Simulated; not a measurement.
# Ca3AsN: energies, forces and stress near the listed structure

A set of self-consistent runs on Ca3AsN under swapped elements, distortions that keep the symmetry, other functionals, to map its energy surface near the listed cell.

Method: DFT PBEsol, scalar-relativistic, plane waves, PAW.

**1. The structure to begin with**

Symmetry: Pm-3m, No. 221, cubic system. The conventional cell has a = 4.751 Å, b = 4.751 Å, c = 4.751 Å, α = 90.00°, β = 90.00°, γ = 90.00°. Ca (site symmetry 4/mmm) has 2 N at 2.38 Å and 8 Ca at 3.36 Å and 4 As at 3.36 Å as nearest neighbours. Around As (site symmetry m-3m) lie 12 Ca at 3.36 Å. Around N (site symmetry m-3m) lie 6 Ca at 2.38 Å.

Structure file:

```cif
data_structure
_symmetry_space_group_name_H-M 'Pm-3m'
_symmetry_Int_Tables_number 221
_cell_length_a 4.7509
_cell_length_b 4.7509
_cell_length_c 4.7509
_cell_angle_alpha 90.000
_cell_angle_beta 90.000
_cell_angle_gamma 90.000
_cell_volume 107.23
loop_
_atom_site_label
_atom_site_type_symbol
_atom_site_symmetry_multiplicity
_atom_site_Wyckoff_symbol
_atom_site_fract_x
_atom_site_fract_y
_atom_site_fract_z
_atom_site_occupancy
Ca1 Ca 3 c 0.50000 0.50000 0.00000 1
As1 As 1 a 0.00000 0.00000 0.00000 1
N1 N 1 b 0.50000 0.50000 0.50000 1
```

The structure comes from the Materials Project (structure only).

**2. Another functional, on a distorted cell: PBE**

What differs from the listed cell: strain xx, yy, zz, yz, xz, xy = +4.1, +4.1, +4.1, +0.0, +0.0, +0.0 %.

input.yaml reads:

```yaml
crystal:
  lattice:
    - [4.9454015441, 0.0, 0.0]
    - [0.0, 4.9454015441, 0.0]
    - [0.0, 0.0, 4.9454015441]
  atoms:
    - { symbol: Ca, position: [0.5, 0.5, 0.0] }
    - { symbol: Ca, position: [0.5, 0.0, 0.5] }
    - { symbol: Ca, position: [0.0, 0.5, 0.5] }
    - { symbol: As, position: [0.0, 0.0, 0.0] }
    - { symbol: "N", position: [0.5, 0.5, 0.5] }
basis:
  ecutwfc: 420
kpoints:
  mp_grid: { grid: [8, 8, 8] }
hamiltonian:
  xc: pbe
scf:
  occupations: { method: gaussian, width: 0.05 }
output:
  forces: true
  stress: true
  eigenvalues: true
```

Standard output, shortened:

```text
Warning: RAYON_NUM_THREADS=1 ignored (pool sized by the plan → 1); use --threads N
[...]
Pseudopotentials: kind: paw
Pseudopotential: Ca, paw, valence charge 10, recommended cutoff 420 eV (normal), Ca.paw
Pseudopotential: As, paw, valence charge 15, recommended cutoff 420 eV (normal), As.paw
Pseudopotential: N, paw, valence charge 5, recommended cutoff 420 eV (normal), N.paw
Functional definition: PBE
[...]
Crystal: 5 atoms, lattice volume = 120.950 Å³
Basis set: ecut = 420 eV, 2373 PW (Γ), exchange–correlation on 72×72×72 points (8 copies of the dense FFT grid, shifted against one another)
Bands: 30, of which v1, the nominal top of the filled ones, is band 25 counted from 1 (24 counted from 0)
Symmetry: 48 space group operations
Space group: Pm-3m (ITA 221), of the structure as read, at distance tolerance 4.9e-5 Å
k-points: 35 of 512
[...]
SCF iter   1: F=—  HF=-10695.927009 eV  |F-HF|=—  |Δ(HF+E_count)|=         —  Δρ=1.66e-3  dr2=7.25e-3  ethr=1.77e-3  ⟨swp⟩=8.9  Hψ=5071  notcnv=0
[...]
SCF iter   7: F=-10695.927710 eV  HF=-10695.927710 eV  |F-HF|=1.54e-8  |Δ(HF+E_count)|=   2.90e-7  Δρ=4.73e-6  dr2=3.19e-8  ethr=2.00e-10  ⟨swp⟩=3.3  Hψ=3818  notcnv=0
[...]
SCF converged after 7 iterations
Free energy (F): -10695.927710 eV
[...]
E sigma→0 (E₀):  -10695.927710 eV
Fermi energy:    7.461585 eV
[...]
--- Forces (eV/Å), atoms counted from 1 ---
  atom   1  Ca     0.00000000     0.00000000    -0.00000000
  atom   2  Ca     0.00000000    -0.00000000    -0.00000000
  atom   3  Ca     0.00000000     0.00000000     0.00000000
  atom   4  As    -0.00000000     0.00000000    -0.00000000
  atom   5  N      0.00000000    -0.00000000    -0.00000000
[...]
--- Stress (GPa, compression-positive) ---
       -5.413848       0.000000       0.000000
        0.000000      -5.413848      -0.000000
        0.000000       0.000000      -5.413848
  P = ⅓ Tr σ = -5.4138 GPa (-54.138 kbar)
--- Band table (eV; the first three rows and the last of 35) ---
[...]
```

Wall time 7.2 s (1 thread of an Arm CPU, shared host); peak memory 0.4 GiB.

**3. A change within the space group**

The change: strain xx, yy, zz, yz, xz, xy = +4.1, +4.1, +4.1, +0.0, +0.0, +0.0 %.

Edit input.yaml of step 2 so:

```diff
@@ -2,5 +2,5 @@
   lattice:
-    - [4.9454015441, 0.0, 0.0]
-    - [0.0, 4.9454015441, 0.0]
-    - [0.0, 0.0, 4.9454015441]
+    - [4.9464467421, 0.0, 0.0]
+    - [0.0, 4.9464467421, 0.0]
+    - [0.0, 0.0, 4.9464467421]
   atoms:
@@ -16,3 +16,3 @@
 hamiltonian:
-  xc: pbe
+  xc: pbesol
 scf:
```

Standard output, shortened:

```text
Warning: RAYON_NUM_THREADS=1 ignored (pool sized by the plan → 1); use --threads N
[...]
[... 4 set-up lines as earlier in the session ...]
Functional definition: PBEsol
[...]
Crystal: 5 atoms, lattice volume = 121.026 Å³
Basis set: ecut = 420 eV, 2373 PW (Γ), exchange–correlation on 72×72×72 points (8 copies of the dense FFT grid, shifted against one another)
Bands: 30, of which v1, the nominal top of the filled ones, is band 25 counted from 1 (24 counted from 0)
[... 2 set-up lines as earlier in the session ...]
k-points: 35 of 512
[...]
SCF iter   1: F=—  HF=-10578.055904 eV  |F-HF|=—  |Δ(HF+E_count)|=         —  Δρ=5.41e-3  dr2=4.34e-2  ethr=1.77e-3  ⟨swp⟩=8.8  Hψ=5061  notcnv=0
[...]
SCF iter   7: F=-10578.045865 eV  HF=-10578.045865 eV  |F-HF|=7.99e-9  |Δ(HF+E_count)|=   1.91e-7  Δρ=6.03e-6  dr2=3.93e-8  ethr=2.00e-10  ⟨swp⟩=3.3  Hψ=4048  notcnv=0
[...]
SCF converged after 7 iterations
Free energy (F): -10578.045865 eV
[...]
E sigma→0 (E₀):  -10578.045865 eV
Fermi energy:    7.303244 eV
[...]
--- Forces (eV/Å), atoms counted from 1 ---
  atom   1  Ca    -0.00000000     0.00000000     0.00000000
  atom   2  Ca     0.00000000    -0.00000000    -0.00000000
  atom   3  Ca     0.00000000     0.00000000    -0.00000000
  atom   4  As    -0.00000000     0.00000000    -0.00000000
  atom   5  N      0.00000000    -0.00000000     0.00000000
[...]
--- Stress (GPa, compression-positive) ---
       -7.251511       0.000000       0.000000
        0.000000      -7.251511       0.000000
        0.000000       0.000000      -7.251511
  P = ⅓ Tr σ = -7.2515 GPa (-72.515 kbar)
--- Band table (eV; the first three rows and the last of 35) ---
[...]
```

Wall time 7.7 s (1 thread of an Arm CPU, shared host); peak memory 0.41 GiB.

**4. Substitution of an element, cell strained: As → P, first probe**

Against the listed cell: P takes all sites of As, and lengths are scaled by 0.990 as a first guess of the size; strain xx, yy, zz, yz, xz, xy = +3.9, +3.9, +3.9, +0.0, +0.0, +0.0 %.

input.yaml reads:

```yaml
crystal:
  lattice:
    - [4.8873439087, 0.0, 0.0]
    - [0.0, 4.8873439087, 0.0]
    - [0.0, 0.0, 4.8873439087]
  atoms:
    - { symbol: Ca, position: [0.5, 0.5, 0.0] }
    - { symbol: Ca, position: [0.5, 0.0, 0.5] }
    - { symbol: Ca, position: [0.0, 0.5, 0.5] }
    - { symbol: P, position: [0.0, 0.0, 0.0] }
    - { symbol: "N", position: [0.5, 0.5, 0.5] }
basis:
  ecutwfc: 420
kpoints:
  mp_grid: { grid: [4, 4, 4] }
hamiltonian:
  xc: pbesol
scf:
  occupations: { method: gaussian, width: 0.1 }
output:
  forces: true
  stress: true
  eigenvalues: true
```

Standard output, shortened:

```text
Warning: RAYON_NUM_THREADS=1 ignored (pool sized by the plan → 1); use --threads N
[...]
[... 2 set-up lines as earlier in the session ...]
Pseudopotential: P, paw, valence charge 5, recommended cutoff 420 eV (normal), P.paw
[... 2 set-up lines as earlier in the session ...]
[...]
Crystal: 5 atoms, lattice volume = 116.740 Å³
Basis set: ecut = 420 eV, 2301 PW (Γ), exchange–correlation on 72×72×72 points (8 copies of the dense FFT grid, shifted against one another)
Bands: 25, of which v1, the nominal top of the filled ones, is band 20 counted from 1 (19 counted from 0)
[... 2 set-up lines as earlier in the session ...]
k-points: 10 of 64
[...]
SCF iter   1: F=—  HF=-6504.816871 eV  |F-HF|=—  |Δ(HF+E_count)|=         —  Δρ=5.59e-3  dr2=4.85e-2  ethr=1.77e-3  ⟨swp⟩=9.3  Hψ=1363  notcnv=0
[...]
SCF iter   7: F=-6504.804556 eV  HF=-6504.804556 eV  |F-HF|=2.48e-8  |Δ(HF+E_count)|=   1.66e-8  Δρ=4.40e-6  dr2=3.44e-8  ethr=2.50e-10  ⟨swp⟩=10.2  Hψ=1223  notcnv=0
[...]
SCF converged after 7 iterations
Free energy (F): -6504.804556 eV
[...]
E sigma→0 (E₀):  -6504.804556 eV
Fermi energy:    6.972966 eV
[...]
--- Forces (eV/Å), atoms counted from 1 ---
  atom   1  Ca     0.00000000    -0.00000000     0.00000000
  atom   2  Ca     0.00000000    -0.00000000     0.00000000
  atom   3  Ca     0.00000000     0.00000000     0.00000000
  atom   4  P     -0.00000000     0.00000000    -0.00000000
  atom   5  N      0.00000000    -0.00000000     0.00000000
[...]
--- Stress (GPa, compression-positive) ---
       -7.172189       0.000000       0.000000
        0.000000      -7.172189      -0.000000
        0.000000       0.000000      -7.172189
  P = ⅓ Tr σ = -7.1722 GPa (-71.722 kbar)
--- Band table (eV; the first three rows and the last of 10) ---
[... band rows left out ...]
[...]
```

Run time: 2.3 s. Hardware: 1 thread of an Arm CPU, shared host; peak memory 0.33 GiB.

**5. Substitution of an element, cell strained: As → P**

Edit input.yaml of step 4 so:

```diff
@@ -14,3 +14,3 @@
 kpoints:
-  mp_grid: { grid: [4, 4, 4] }
+  mp_grid: { grid: [6, 6, 6] }
 hamiltonian:
@@ -18,3 +18,3 @@
 scf:
-  occupations: { method: gaussian, width: 0.1 }
+  occupations: { method: gaussian, width: 0.02 }
 output:
```

Standard output, shortened:

```text
Warning: RAYON_NUM_THREADS=1 ignored (pool sized by the plan → 1); use --threads N
[...]
[... 5 set-up lines as earlier in the session ...]
[...]
Crystal: 5 atoms, lattice volume = 116.740 Å³
Basis set: ecut = 420 eV, 2301 PW (Γ), exchange–correlation on 72×72×72 points (8 copies of the dense FFT grid, shifted against one another)
Bands: 25, of which v1, the nominal top of the filled ones, is band 20 counted from 1 (19 counted from 0)
[... 2 set-up lines as earlier in the session ...]
k-points: 20 of 216
[...]
SCF iter   1: F=—  HF=-6504.830249 eV  |F-HF|=—  |Δ(HF+E_count)|=         —  Δρ=5.71e-3  dr2=5.30e-2  ethr=1.77e-3  ⟨swp⟩=10.6  Hψ=2985  notcnv=0
[...]
SCF iter   7: F=-6504.817156 eV  HF=-6504.817156 eV  |F-HF|=1.81e-8  |Δ(HF+E_count)|=   4.45e-8  Δρ=3.90e-6  dr2=2.41e-8  ethr=2.50e-10  ⟨swp⟩=9.3  Hψ=2133  notcnv=0
[...]
SCF converged after 7 iterations
Free energy (F): -6504.817156 eV
[...]
E sigma→0 (E₀):  -6504.817156 eV
Fermi energy:    6.965506 eV
[...]
--- Forces (eV/Å), atoms counted from 1 ---
  atom   1  Ca     0.00000000    -0.00000000     0.00000000
  atom   2  Ca     0.00000000    -0.00000000    -0.00000000
  atom   3  Ca     0.00000000     0.00000000    -0.00000000
  atom   4  P     -0.00000000     0.00000000     0.00000000
  atom   5  N      0.00000000    -0.00000000    -0.00000000
[...]
--- Stress (GPa, compression-positive) ---
       -7.173449      -0.000000       0.000000
       -0.000000      -7.173449       0.000000
        0.000000       0.000000      -7.173449
  P = ⅓ Tr σ = -7.1734 GPa (-71.734 kbar)
--- Band table (eV; the first three rows and the last of 20) ---
[... band rows left out ...]
[...]
```

Wall time 4.4 s (1 thread of an Arm CPU, shared host); peak memory 0.35 GiB.

**6. Results**

| step | case | energy (meV/atom) | pressure (GPa) | largest force (eV/Å) | gap on the mesh (eV) |
| --- | --- | --- | --- | --- | --- |
| 2 | another functional, on a distorted cell: PBE | n/a | -5.4 | 0.00 | 0.66 |
| 3 | a change within the space group | +0.0 | -7.3 | 0.00 | 0.59 |
| 5 | substitution of an element, cell strained: As → P | n/a | -7.2 | 0.00 | 0.89 |

Energies are counted from step 3, with the smearing taken to zero. Other atoms or functionals have another zero of energy (n/a). 

**Reading.** 

The gaps are Kohn-Sham values of a semilocal functional, not quasiparticle or optical gaps. Such gaps usually fall short of the measured ones.
